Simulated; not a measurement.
Li interstitial in SiC

Level of theory: DFT PBE, scalar-relativistic, plane waves, PAW. (420 eV cutoff, 1×1×1 k-mesh, Gaussian smearing of 0.01 eV, collinear spin in charge 0 alone)

Host crystal, relaxed:

```
CELL_PARAMETERS angstrom
0.00000 2.18986 2.18986
2.18986 0.00000 2.18986
2.18986 2.18986 0.00000
ATOMIC_POSITIONS crystal
Si 0.25000 0.25000 0.25000
C 0.00000 0.00000 0.00000
```

Supercell of 16 atoms, rows in host cell vectors: 0 -2 2; 0 0 2; -2 0 2. Atoms relax at the host's cell, keeping the symmetry that the supercell leaves at the site. The cell is small, so energies carry finite-size errors of tenths of an eV. The zone centre alone is far too coarse a mesh for this cell, so the numbers show that error and aren't the defect's converged properties. The host's Kohn–Sham gap is 1.37 eV.

Defect: Li interstitial, charge 0.

Command:

```bash
dft run input.yaml --threads 4 --pin off --max-ram 10240MiB --backend cpu --events-out ev --progress --plain --runs-dir out
```

The input:

```yaml
crystal:
  lattice:
    - [0.0, 4.3797259441, -4.3797259441]
    - [4.3797259441, 4.3797259441, 0.0]
    - [4.3797259441, 0.0, -4.3797259441]
  atoms:
    - { symbol: Si, position: [0.375, 0.375, 0.375] }
    - { symbol: Si, position: [0.375, 0.875, 0.375] }
    - { symbol: Si, position: [0.875, 0.375, 0.375] }
    - { symbol: Si, position: [0.875, 0.875, 0.375], spin: 0.091 }
    - { symbol: Si, position: [0.375, 0.375, 0.875] }
    - { symbol: Si, position: [0.375, 0.875, 0.875], spin: 0.091 }
    - { symbol: Si, position: [0.875, 0.375, 0.875], spin: 0.091 }
    - { symbol: Si, position: [0.875, 0.875, 0.875], spin: 0.091 }
    - { symbol: C, position: [0.5, 0.5, 0.0], spin: 0.091 }
    - { symbol: C, position: [0.5, 0.0, 0.0], spin: 0.091 }
    - { symbol: C, position: [1.0, 0.5, 0.0], spin: 0.091 }
    - { symbol: C, position: [1.0, 0.0, 0.0] }
    - { symbol: C, position: [0.5, 0.5, 0.5] }
    - { symbol: C, position: [0.5, 0.0, 0.5], spin: 0.091 }
    - { symbol: C, position: [1.0, 0.5, 0.5], spin: 0.091 }
    - { symbol: C, position: [1.0, 0.0, 0.5], spin: 0.091 }
    - { symbol: Li, position: [0.75, 0.75, 0.75], spin: 0.091 }
  host:
    lattice:
      - [0.0, 2.189862972, 2.189862972]
      - [2.189862972, 0.0, 2.189862972]
      - [2.189862972, 2.189862972, 0.0]
    atoms:
      - { symbol: Si, position: [0.25, 0.25, 0.25] }
      - { symbol: C, position: [0.0, 0.0, 0.0] }
basis:
  ecutwfc: 420
  xc_grid: 2
kpoints:
  mp_grid: { grid: [1, 1, 1], shift: [0.0, 0.0, 0.0] }
hamiltonian:
  xc: pbe
scf:
  occupations: { method: gaussian, width: 0.01 }
output:
  forces: true
  stress: false
  eigenvalues: true
  populations: true
  charged_corrections:
    defect_position: [0.75, 0.75, 0.75]
    epsilon: [[10.3878, 0.0, 0.0], [0.0, 10.3878, 0.0], [0.0, 0.0, 10.3878]]
magnetization:
  spin_polarized: true
relax:
  adjacent_minimum: "off"
  f_tol: 0.025
  max_steps: 45
```

From the output:

```
Warning: RAYON_NUM_THREADS=4 ignored (pool sized by the plan → 4); use --threads N
Crystal: 17 atoms, lattice volume = 168.024 Å³
Basis set: ecut = 420 eV, 3287 PW (Γ), exchange–correlation on 90×90×90 points (8 copies of the dense FFT grid, shifted against one another)
Bands: 52, of which v1, the nominal top of the filled ones, is band 34 counted from 1 (33 counted from 0)
Symmetry: 24 space group operations
Space group: F-43m (ITA 216), of the structure as read, at distance tolerance 5.5e-5 Å
k-points: 1
relax step   1: F+E_penalty+E_count = -7278.34183761 eV  Δ(F+E_penalty+E_count) = +0.000e0 eV  max|allowed force component| = 3.177e0 eV/Å  Δτ_max = 0.0000 Å
relax step   2: F+E_penalty+E_count = -7279.47111579 eV  Δ(F+E_penalty+E_count) = -1.129e0 eV  max|allowed force component| = 9.324e-1 eV/Å  Δτ_max = 0.0673 Å
relax step   3: F+E_penalty+E_count = -7279.56535820 eV  Δ(F+E_penalty+E_count) = -9.424e-2 eV  max|allowed force component| = 9.268e-2 eV/Å  Δτ_max = 0.0274 Å
relax step   4: F+E_penalty+E_count = -7279.56647722 eV  Δ(F+E_penalty+E_count) = -1.119e-3 eV  max|allowed force component| = 2.946e-2 eV/Å  Δτ_max = 0.0025 Å
relax step   5: F+E_penalty+E_count = -7279.56663508 eV  Δ(F+E_penalty+E_count) = -1.579e-4 eV  max|allowed force component| = 3.625e-3 eV/Å  Δτ_max = 0.0012 Å
SCF converged after 6 iterations
Free energy (F): -7279.566635 eV
E sigma→0 (E₀):  -7279.563814 eV
Fermi energy:    10.518690 eV
```

The relaxation gained 1.22 eV in 5 steps. Time: 2.6 s on 4 threads of Intel(R) Xeon(R) Platinum 8488C (Sapphire Rapids), with other jobs on the host, peak memory 0.45 GiB.